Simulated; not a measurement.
# TiO2 (I4/m): a series of runs

The runs below take TiO2 through relaxation of cell and atoms, with PBE, PBE+D4.

Program: an electronic-structure code. These are calculated values, not measurements. Logs are shortened: lines on timing, memory, paths and dates and some standing lists are left out, and cuts for length are marked.

### Step 1. The structure

The structure is tetragonal, space group I4/m (No. 87). Conventional cell: a = 8.702 Å, b = 8.702 Å, c = 3.775 Å, α = 90.00°, β = 90.00°, γ = 90.00°. Ti (site symmetry m) has 4 O at 1.80 to 1.95 Å as nearest neighbours. O (site symmetry m) is surrounded by 3 Ti at 1.95 to 2.21 Å. Around O (site symmetry m) lie 2 Ti at 1.80 to 1.81 Å.

Measurements of this composition are mostly on another form, of space group No. 141.

### Step 2. Relaxation of cell and atoms, PBE

input.yaml

```yaml
crystal:
  lattice:
    - [-4.3507577183, 4.3507577183, 1.8875555959]
    - [4.3507577183, -4.3507577183, 1.8875555959]
    - [4.3507577183, 4.3507577183, -1.8875555959]
  atoms:
    - { symbol: Ti, position: [0.292281705, 0.997144755, 0.28942646] }
    - { symbol: Ti, position: [0.002855245, 0.292281705, 0.29513695] }
    - { symbol: Ti, position: [0.997144755, 0.707718295, 0.70486305] }
    - { symbol: Ti, position: [0.707718295, 0.002855245, 0.71057354] }
    - { symbol: O, position: [0.498863825, 0.849215285, 0.34807911] }
    - { symbol: O, position: [0.16166202, 0.1596026, 0.32126462] }
    - { symbol: O, position: [0.150784715, 0.498863825, 0.64964854] }
    - { symbol: O, position: [0.1596026, 0.83833798, 0.99794058] }
    - { symbol: O, position: [0.8403974, 0.16166202, 0.00205942] }
    - { symbol: O, position: [0.849215285, 0.501136175, 0.35035146] }
    - { symbol: O, position: [0.83833798, 0.8403974, 0.67873538] }
    - { symbol: O, position: [0.501136175, 0.150784715, 0.65192089] }
hamiltonian:
  xc: pbe
  pseudopotentials: { kind: paw }
kpoints:
  mp_grid: { grid: [8, 8, 8] }
scf:
  occupations: { method: fermi_dirac, width: 0.05 }
output:
  forces: true
  stress: true
  eigenvalues: true
  write_density: true
  write_potential: true
  elf: true
  volumetric_format: npy
relax:
  f_tol: 0.01
  max_steps: 40
  cell: { stress_tol: 0.05 }
```

Potentials or basis: built-in PAW.

Command:

```console
> dft run input.yaml --threads 4 --pin off --max-ram 11264MiB --backend cpu --events-out ev --progress --plain --runs-dir out
```

Log:

```text
Warning: RAYON_NUM_THREADS=4 ignored (pool sized by the plan → 4); use --threads N
Engine: dft, aarch64-unknown-linux-gnu
Pseudopotentials: kind: paw
Pseudopotential: Ti, paw, valence charge 12, recommended cutoff 420 eV (normal), Ti.paw
Pseudopotential: O, paw, valence charge 6, recommended cutoff 420 eV (normal), O.paw
Functional definition: PBE
  parameter kappa = 0.804
  parameter beta = 0.06672455060314922
  exchange = pbe_x(kappa = kappa, mu = beta*pi^2/3)
  correlation = pbe_c(beta = beta)
Crystal: 12 atoms, lattice volume = 142.919 Å³
Basis set: ecut = 420 eV, 2795 PW (Γ), exchange–correlation on 90×90×90 points (8 copies of the dense FFT grid, shifted against one another)
Bands: 60, of which v1, the nominal top of the filled ones, is band 48 counted from 1 (47 counted from 0)
Symmetry: 8 space group operations
Space group: I4/m (ITA 87), of the structure as read, at distance tolerance 5.2e-5 Å
k-points: 78 of 512
Non-local potential: Ti, projectors of the file, l = 0: 3, l = 1: 2, l = 2: 3, l = 3: 1
Non-local potential: O, projectors of the file, l = 0: 2, l = 1: 2, l = 2: 1
PAW form: soft (Blöchl's): semilocal exchange-correlation on the pseudo side does not see the compensation charge
PAW one-centre angular grid: Ti, 590 points (default); XC on 64 Gauss nodes
PAW one-centre angular grid: O, 110 points (default); XC on 64 Gauss nodes
Initial density: superposition of atomic densities (neutral atoms: chi_scale 0, normalization atom), corrected by the library's trained network
Initial wavefunctions: pseudopotential atomic-orbital guess
Functional: x = pbe(κ = 0.804, μ = 0.2195149727645171), c = pbe(β = 0.06672455060314922)
SCF iter   1: F=—  HF=-14554.584054 eV  |F-HF|=—  |Δ(HF+E_count)|=         —  Δρ=5.32e-3  dr2=4.47e-2  ethr=1.77e-3  ⟨swp⟩=5.0  Hψ=17843  notcnv=0  defer=13
[... 213 lines left out ...]
  atom   3  Ti    -0.00026745    -0.00010049     0.00000000
  atom   4  Ti     0.00010049    -0.00026745     0.00000000
  atom   5  O      0.00038123     0.00021431     0.00000000
  atom   6  O      0.00003142    -0.00029974     0.00000000
  atom   7  O      0.00021431    -0.00038123    -0.00000000
  atom   8  O      0.00029974     0.00003142     0.00000000
  atom   9  O     -0.00029974    -0.00003142     0.00000000
  atom  10  O     -0.00021431     0.00038123    -0.00000000
  atom  11  O     -0.00003142     0.00029974     0.00000000
  atom  12  O     -0.00038123    -0.00021431     0.00000000
  max |Σ_I F_I| component: 3.47e-18 eV/Å
--- Stress (GPa, compression-positive) ---
        0.010723       0.000000       0.000000
       -0.000000       0.010723       0.000000
        0.000000      -0.000000      -0.009919
  P = ⅓ Tr σ = 0.0038 GPa (0.038 kbar)
--- Band table (eV; the first three rows and the last of 78) ---
  k-point 0: bands = ["-49.7938", "-49.7781", "-49.7781", "-49.7646", "-26.2325", "-26.2083", "-26.1965", "-26.1965", "-26.0382", "-26.0313", "-26.0087", "-26.0087", "-26.0000", "-26.0000", "-25.9830", "-25.9643", "-11.1644", "-10.3025", "-10.3025", "-10.0138", "-9.7171", "-9.6576", "-9.4475", "-9.4475", "2.0508", "2.3469", "2.5042", "2.7191", "2.7191", "2.8749", "3.3618", "3.4073", "3.7499", "3.7499", "3.7505", "3.7505", "4.5908", "4.5908", "4.7640", "4.8026", "5.0680", "5.0680", "5.1416", "5.2318", "5.6172", "5.6502", "5.6502", "5.8372", "8.4677", "9.5740", "9.5740", "9.6017", "9.9645", "9.9645", "10.2817", "10.8450", "11.1707", "11.3047", "11.3047", "11.3662"]
  k-point 1: bands = ["-49.7936", "-49.7784", "-49.7779", "-49.7648", "-26.2296", "-26.2075", "-26.1949", "-26.1901", "-26.0388", "-26.0347", "-26.0153", "-26.0083", "-26.0005", "-25.9995", "-25.9858", "-25.9638", "-11.1502", "-10.3080", "-10.2915", "-10.0146", "-9.7232", "-9.6664", "-9.4578", "-9.4440", "2.0679", "2.3468", "2.4377", "2.7025", "2.8469", "2.8711", "3.3060", "3.3257", "3.7334", "3.7580", "3.7749", "3.9053", "4.5240", "4.5810", "4.6894", "4.8584", "5.0015", "5.1281", "5.1511", "5.2580", "5.5703", "5.6038", "5.6605", "5.8801", "8.5090", "9.5284", "9.5388", "9.5940", "9.9678", "10.0752", "10.2527", "10.8953", "11.1272", "11.2811", "11.3255", "11.3963"]
  k-point 2: bands = ["-49.7929", "-49.7790", "-49.7773", "-49.7655", "-26.2240", "-26.2066", "-26.1855", "-26.1734", "-26.0457", "-26.0401", "-26.0331", "-26.0071", "-26.0018", "-25.9982", "-25.9921", "-25.9626", "-11.1142", "-10.3229", "-10.2638", "-10.0164", "-9.7461", "-9.6777", "-9.4838", "-9.4373", "2.1136", "2.3466", "2.3751", "2.6582", "2.8619", "3.0688", "3.1944", "3.2375", "3.6956", "3.7803", "3.8295", "4.1545", "4.4116", "4.5558", "4.5618", "4.8501", "4.9403", "5.1799", "5.2212", "5.3133", "5.4482", "5.5799", "5.6658", "5.9089", "8.6278", "9.4207", "9.4328", "9.6508", "10.0068", "10.1777", "10.2796", "11.0019", "11.0445", "11.2550", "11.3563", "11.4351"]
  k-point 77: bands = ["-49.7900", "-49.7782", "-49.7782", "-49.7683", "-26.1730", "-26.1554", "-26.1554", "-26.1429", "-26.0793", "-26.0572", "-26.0549", "-26.0549", "-26.0453", "-25.9998", "-25.9998", "-25.9576", "-10.9564", "-10.2535", "-10.2535", "-10.0251", "-9.7668", "-9.7668", "-9.6548", "-9.4142", "2.2763", "2.3459", "2.4076", "2.5713", "2.5713", "3.0923", "3.5023", "3.7021", "3.7021", "3.8487", "4.0010", "4.0010", "4.0953", "4.4367", "4.4367", "4.5527", "4.9529", "5.0698", "5.2439", "5.2439", "5.4262", "5.5076", "5.5076", "6.4547", "9.3726", "9.3726", "9.4567", "9.5564", "9.6495", "10.3314", "10.3314", "10.6743", "11.1039", "11.2860", "11.2860", "11.4429"]
--- Relaxed structure (13 steps of the walk, 11 accepted, 2 SCFs on fresh bases) ---
  F+E_penalty+E_count = -14554.62045920 eV   max|allowed force component| = 3.812e-4 eV/Å   (the final SCF, on the basis selected at the relaxed cell)
  cell:  # Å, volume = 146.0862 Å³
    - [-4.4046573271926315, 4.4046573271926315, 1.8824561597209262]
    - [4.4046573271926315, -4.4046573271926315, 1.8824561597209262]
    - [4.4046573271926315, 4.4046573271926315, -1.8824561597209262]
  atoms:
    - { symbol: Ti, position: [0.2897148395088449, 0.9886313031291479, 0.2783461426379926] }
    - { symbol: Ti, position: [0.011368696870852214, 0.2897148395088448, 0.30108353637969704] }
    - { symbol: Ti, position: [0.988631303129148, 0.7102851604911555, 0.6989164636203034] }
    - { symbol: Ti, position: [0.7102851604911551, 0.011368696870852223, 0.7216538573620072] }
    - { symbol: O, position: [0.49284313722453715, 0.8475299899965394, 0.3403731272210766] }
    - { symbol: O, position: [0.16154428989679903, 0.1561247369946998, 0.31766902689149884] }
    - { symbol: O, position: [0.15247001000346055, 0.4928431372245372, 0.6453131472279978] }
    - { symbol: O, position: [0.1561247369946998, 0.8384557101032009, 0.9945804470979005] }
    - { symbol: O, position: [0.8438752630053001, 0.16154428989679914, 0.005419552902099334] }
    - { symbol: O, position: [0.8475299899965394, 0.5071568627754628, 0.3546868527720022] }
    - { symbol: O, position: [0.8384557101032009, 0.8438752630053001, 0.682330973108501] }
    - { symbol: O, position: [0.5071568627754628, 0.15247001000346055, 0.6596268727789234] }
```

rho_z.tsv:

```text
# z_ang	rho[e/angstrom^3]
# format = dft-planar-average/11
# lattice	-4.404657327	4.404657327	1.882456160
# lattice	4.404657327	-4.404657327	1.882456160
# lattice	4.404657327	4.404657327	-1.882456160
# sites	12
# site	22	4.304506899	-1.852468146	1.882456160
# site	22	2.552189181	0.100150428	0.000000000
# site	22	1.852468146	4.304506899	1.882456160
# site	22	0.100150428	6.257125473	0.000000000
# site	8	3.061501034	-0.063047056	1.882456160
# site	8	1.375351934	1.423094480	-0.000000000
# site	8	4.341610271	1.343156293	0.000000000
# site	8	7.386220174	1.375351934	0.000000000
# site	8	-2.981562847	3.029305394	1.882456160
# site	8	0.063047056	3.061501034	1.882456160
# site	8	3.029305394	2.981562847	1.882456160
# site	8	1.343156293	4.467704383	0.000000000
0.000000	5.844957e-1
0.144608	5.495944e-1
0.289216	4.568190e-1
0.433824	3.401094e-1
0.578431	2.399906e-1
0.723039	1.770532e-1
[... 37 lines left out ...]
6.218138	4.568190e-1
6.362746	5.495944e-1
```

v_z.tsv:

```text
# z_ang	v_es[eV]	v_tot[eV]
# format = dft-planar-average/11
# xc	pbe
# density_cutoff_ev	1680
# datasets	Ti=:simpson_from_first_knot:soft	O=:simpson_from_first_knot:soft
# lattice	-4.404657327	4.404657327	1.882456160
# lattice	4.404657327	-4.404657327	1.882456160
# lattice	4.404657327	4.404657327	-1.882456160
# sites	12
# site	22	4.304506899	-1.852468146	1.882456160
# site	22	2.552189181	0.100150428	0.000000000
# site	22	1.852468146	4.304506899	1.882456160
# site	22	0.100150428	6.257125473	0.000000000
# site	8	3.061501034	-0.063047056	1.882456160
# site	8	1.375351934	1.423094480	-0.000000000
# site	8	4.341610271	1.343156293	0.000000000
# site	8	7.386220174	1.375351934	0.000000000
# site	8	-2.981562847	3.029305394	1.882456160
# site	8	0.063047056	3.061501034	1.882456160
# site	8	3.029305394	2.981562847	1.882456160
# site	8	1.343156293	4.467704383	0.000000000
0.000000	7.730999e0	-5.856556e-1
0.144608	7.988696e0	-2.342278e-1
0.289216	8.674035e0	6.775358e-1
0.433824	9.528389e0	1.832206e0
0.578431	1.034878e1	2.989878e0
0.723039	1.066225e1	3.559109e0
[... 37 lines left out ...]
6.218138	8.674035e0	6.775358e-1
6.362746	7.988696e0	-2.342278e-1
```

Run time: 3.8 min. Hardware: 4 threads of Arm Neoverse V1, shared host; peak memory 0.92 GiB.

Results:

```yaml
Free_energy: -14554.6205 eV
Relaxed_volume: 12.17 Å³/atom
Relaxed_cell: a = 6.507 Å, b = 6.507 Å, c = 6.507 Å, α = 94.80°, β = 94.80°, γ = 146.37°
Space_group_after_relaxing_to_0.05_Å: I4/m (No. 87)
Energy_gained_by_relaxing: 3.5 meV/atom
Ionic_steps: 13
Pressure_after_relaxing: 0.0 GPa
Band_gap_on_the_k_mesh: 2.01 eV, indirect (least direct gap 2.63 eV)
```

The path:
```
step  energy change (eV)  largest force (eV/Å)  volume (Å³)
   1              0.0000                0.1921       142.92
   2             -0.0225                0.0854       144.91
   3             -0.0233                0.0377       145.57
   4             -0.0248                0.0911       145.35
   5             -0.0247                0.0179       145.61
   6             -0.0252                0.0271       145.64
   7             -0.0284                0.0116       145.83
   8             -0.0283                0.0045       145.87
   9             -0.0424                0.0049       145.87
  10             -0.0416                0.0121       146.13
  11             -0.0418                0.0047       146.07
  12             -0.0418                0.0004       146.09
  13             -0.0426                0.0004       146.09
```

Final structure:
```
Ti O
1.0
    -4.40466    4.40466    1.88246
     4.40466   -4.40466    1.88246
     4.40466    4.40466   -1.88246
Ti O
4 8
Direct
  0.28971 0.98863 0.27835
  0.01137 0.28971 0.30108
  0.98863 0.71029 0.69892
  0.71029 0.01137 0.72165
  0.49284 0.84753 0.34037
  0.16154 0.15612 0.31767
  0.15247 0.49284 0.64531
  0.15612 0.83846 0.99458
  0.84388 0.16154 0.00542
  0.84753 0.50716 0.35469
  0.83846 0.84388 0.68233
  0.50716 0.15247 0.65963
```

Caveat: the plane-wave basis is chosen anew once the cell has moved, so the energies of steps on either side of that aren't comparable; the pressure holds a Pulay correction of +0.6 GPa for the finite cutoff.

(Part 1 of 2 ends here.)
